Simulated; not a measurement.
# Gd (P6_3/mmc): notebook, part 2 of 2

## 3. Relaxation of cell and atoms, PBEsol, collinear spin, ferromagnetic start, target pressure 30 GPa, at which the enthalpy is minimised

File input.yaml:

```yaml
crystal:
  lattice:
    - [3.636, 0.0, 0.0]
    - [-1.818, 3.1488683682, 0.0]
    - [0.0, 0.0, 5.7826]
  atoms:
    - { symbol: Gd, position: [0.6666666667, 0.3333333333, 0.75], spin: 7.0 }
    - { symbol: Gd, position: [0.3333333333, 0.6666666667, 0.25], spin: 7.0 }
hamiltonian:
  xc: pbesol
  pseudopotentials: { kind: paw }
magnetization:
  spin_polarized: true
kpoints:
  mp_grid: { grid: [8, 8, 5] }
scf:
  occupations: { method: fermi_dirac, width: 0.05 }
output:
  forces: true
  stress: true
  eigenvalues: true
  write_density: true
  write_potential: true
  elf: true
  volumetric_format: npy
relax:
  f_tol: 0.01
  max_steps: 40
  cell: { stress_tol: 0.05, p_target: 30.0 }
```

Potentials or basis: built-in PAW.

Launch:

```console
$ dft run input.yaml --threads 2 --pin off --max-ram 5632MiB --backend cpu --events-out ev --progress --plain --runs-dir out
```

Standard output:

```text
Warning: RAYON_NUM_THREADS=2 ignored (pool sized by the plan → 2); use --threads N
Engine: dft, x86_64-unknown-linux-gnu
Pseudopotentials: kind: paw
Pseudopotential: Gd, paw, valence charge 18, recommended cutoff 420 eV (normal), Gd.paw
Functional definition: PBEsol
  exchange = pbesol_x
  correlation = pbesol_c
Crystal: 2 atoms, lattice volume = 66.207 Å³
Basis set: ecut = 420 eV, 1291 PW (Γ), exchange–correlation on 50×50×80 points (8 copies of the dense FFT grid, shifted against one another)
[... 193 lines left out ...]
  k-point 1 ↑: bands = ["-23.8478", "-23.4954", "-2.5150", "-0.2098", "-0.1092", "-0.1092", "0.1623", "0.1623", "16.2837", "16.6859", "16.6864", "16.8242", "16.9431", "16.9431", "17.0112", "17.0112", "17.0562", "17.1081", "17.1081", "17.2491", "17.2491", "17.3127", "17.3223", "17.8488", "21.9529", "22.4043", "22.4043", "23.2627", "23.2627", "23.9935"]
  k-point 2 ↑: bands = ["-23.7419", "-23.6074", "-1.8694", "-0.9974", "-0.0265", "-0.0265", "0.0772", "0.0772", "16.6651", "16.6666", "16.8789", "16.9298", "16.9298", "16.9545", "16.9545", "16.9761", "17.1983", "17.1983", "17.2566", "17.2566", "17.3156", "17.3193", "17.3980", "17.9761", "21.6797", "22.3705", "22.3705", "22.4028", "22.7115", "22.7115"]
  k-point 29 ↓: bands = ["-20.2261", "-20.2034", "-0.2888", "-0.1883", "0.5410", "0.8024", "1.8480", "1.9725", "19.3880", "19.9629", "20.5024", "20.8819", "21.6575", "21.7065", "21.8895", "21.9255", "22.0276", "22.0450", "22.2091", "22.2118", "22.3851", "22.3874", "22.5170", "22.5894", "22.7571", "22.9418", "23.7445", "24.3367", "25.9970", "26.5098"]
--- Relaxed structure (8 steps of the walk, 8 accepted, 1 SCFs on fresh bases) ---
  F+E_penalty+E_count = -18454.39117893 eV   max|allowed force component| = 1.850e-17 eV/Å   (the final SCF, on the basis selected at the relaxed cell)
  cell:  # Å, volume = 40.2746 Å³
    - [3.0336083703398073, -7.933752096319657e-35, 0.0]
    - [-1.5168041851699037, 2.627181913847385, 0.0]
    - [0.0, 0.0, 5.0533726017908736]
  atoms:
    - { symbol: Gd, position: [0.6666666666666666, 0.3333333333333333, 0.7499999999999999] }
    - { symbol: Gd, position: [0.3333333333333333, 0.6666666666666666, 0.25] }
```

rho_z.tsv:

```text
# z_ang	rho[e/angstrom^3]	rho_spin[e/angstrom^3]
# format = dft-planar-average/11
# lattice	3.033608370	-0.000000000	0.000000000
# lattice	-1.516804185	2.627181914	0.000000000
# lattice	0.000000000	0.000000000	5.053372602
# sites	2
# site	64	1.516804185	0.875727305	3.790029451
# site	64	0.000000000	1.751454609	1.263343150
0.000000	2.084449e-1	2.028323e-2
0.140371	2.229148e-1	2.191336e-2
0.280743	2.722200e-1	2.778545e-2
0.421114	3.741822e-1	4.395739e-2
0.561486	5.564998e-1	9.225719e-2
0.701857	8.416356e-1	2.151362e-1
0.842229	1.213028e0	4.462084e-1
0.982600	1.593730e0	7.555742e-1
1.122972	1.876418e0	1.032262e0
1.263343	1.979853e0	1.144148e0
1.403715	1.876418e0	1.032262e0
1.544086	1.593730e0	7.555742e-1
1.684458	1.213028e0	4.462084e-1
1.824829	8.416356e-1	2.151362e-1
1.965200	5.564998e-1	9.225719e-2
2.105572	3.741822e-1	4.395739e-2
2.245943	2.722200e-1	2.778545e-2
2.386315	2.229148e-1	2.191336e-2
2.526686	2.084449e-1	2.028323e-2
2.667058	2.229148e-1	2.191336e-2
2.807429	2.722200e-1	2.778545e-2
2.947801	3.741822e-1	4.395739e-2
3.088172	5.564998e-1	9.225719e-2
3.228544	8.416356e-1	2.151362e-1
3.368915	1.213028e0	4.462084e-1
3.509287	1.593730e0	7.555742e-1
3.649658	1.876418e0	1.032262e0
3.790029	1.979853e0	1.144148e0
3.930401	1.876418e0	1.032262e0
4.070772	1.593730e0	7.555742e-1
4.211144	1.213028e0	4.462084e-1
4.351515	8.416356e-1	2.151362e-1
4.491887	5.564998e-1	9.225719e-2
4.632258	3.741822e-1	4.395739e-2
4.772630	2.722200e-1	2.778545e-2
4.913001	2.229148e-1	2.191336e-2
```

v_z.tsv:

```text
# z_ang	v_es[eV]	v_tot_up[eV]	v_tot_dn[eV]
# format = dft-planar-average/11
# xc	pbesol
# density_cutoff_ev	1680
# datasets	Gd=:simpson_from_first_knot:soft:shift=-928461
# lattice	3.033608370	-0.000000000	0.000000000
# lattice	-1.516804185	2.627181914	0.000000000
# lattice	0.000000000	0.000000000	5.053372602
# sites	2
# site	64	1.516804185	0.875727305	3.790029451
# site	64	0.000000000	1.751454609	1.263343150
0.000000	1.897280e1	9.068529e0	9.462164e0
0.140371	1.856666e1	8.523004e0	8.929560e0
0.280743	1.719609e1	6.708012e0	7.149178e0
0.421114	1.483803e1	3.604878e0	4.092446e0
0.561486	1.190362e1	-2.857124e-1	2.428095e-1
0.701857	8.944590e0	-4.290087e0	-3.732615e0
[... 28 lines left out ...]
4.772630	1.719609e1	6.708012e0	7.149178e0
4.913001	1.856666e1	8.523004e0	8.929560e0
```

It took 1.9 min on 2 threads of Intel Xeon at 2.50GHz (Skylake/Cascade Lake), shared host; peak memory 0.45 GiB.

Results:

- Free energy: -18454.3912 eV
- Relaxed volume: 20.14 Å³/atom
- Relaxed cell: a = 3.034 Å, b = 3.034 Å, c = 5.053 Å, α = 90.00°, β = 90.00°, γ = 120.00°
- Space group after relaxing (to 0.05 Å): P6_3/mmc (No. 194)
- Energy change on relaxing (the enthalpy is what falls): +765.4 meV/atom
- Ionic steps: 9
- Pressure after relaxing: 30.0 GPa
- Band gap on the k mesh: none (metal or under the smearing width)
- Net moment: 14.40 μB per cell
- Absolute moment: 14.40 μB per cell
- Site moments: Gd +7.02 μB

The path:
```
step  energy change (eV)  largest force (eV/Å)  volume (Å³)
   1              0.0000                0.0000        66.21
   2              0.0459                0.0000        57.01
   3              0.4477                0.0000        48.82
   4              1.2716                0.0000        41.77
   5              1.5726                0.0000        40.04
   6              1.5376                0.0000        40.22
   7              1.5257                0.0000        40.28
   8              1.5276                0.0000        40.27
   9              1.5307                0.0000        40.27
```

Final structure:
```
Gd
1.0
     3.03361    0.00000    0.00000
    -1.51680    2.62718    0.00000
     0.00000    0.00000    5.05337
Gd
2
Direct
  0.66667 0.33333 0.75000
  0.33333 0.66667 0.25000
```

Levels at points of the mesh, in eV from the Fermi level:
Spin up:
```csv
k point,band 22,band 23,band 24,band 25,band 26,band 27,band 28,band 29
"(0.00, 0.00, 0.00)",-3.49,-3.48,-3.09,1.38,1.75,1.75,2.76,2.76
"(0.00, -0.50, 0.00)",-3.51,-3.20,-2.35,-2.17,1.50,2.02,2.47,2.94
```
Spin down:
```
            k point  band 8  band 9  band 10  band 11  band 12  band 13  band 14  band 15
 (0.00, 0.00, 0.00)  -18.18   -4.04    -2.28     0.52     0.75     0.84     1.13     1.13
(0.00, -0.50, 0.00)  -18.64   -2.41    -1.76    -1.35     0.72     0.94     1.16     1.17
```

Caveat: the volume moved by over 15 %; the magnetic or orbital state may not be the lowest; the plane-wave basis is chosen anew once the cell has moved, so the energies of steps on either side of that aren't comparable; spin-orbit coupling is left out, which moves the levels of the heavy elements; the PAW data sets come from PBE, with cores solved anew for the run's functional, which leaves a small shift of forces and pressure.
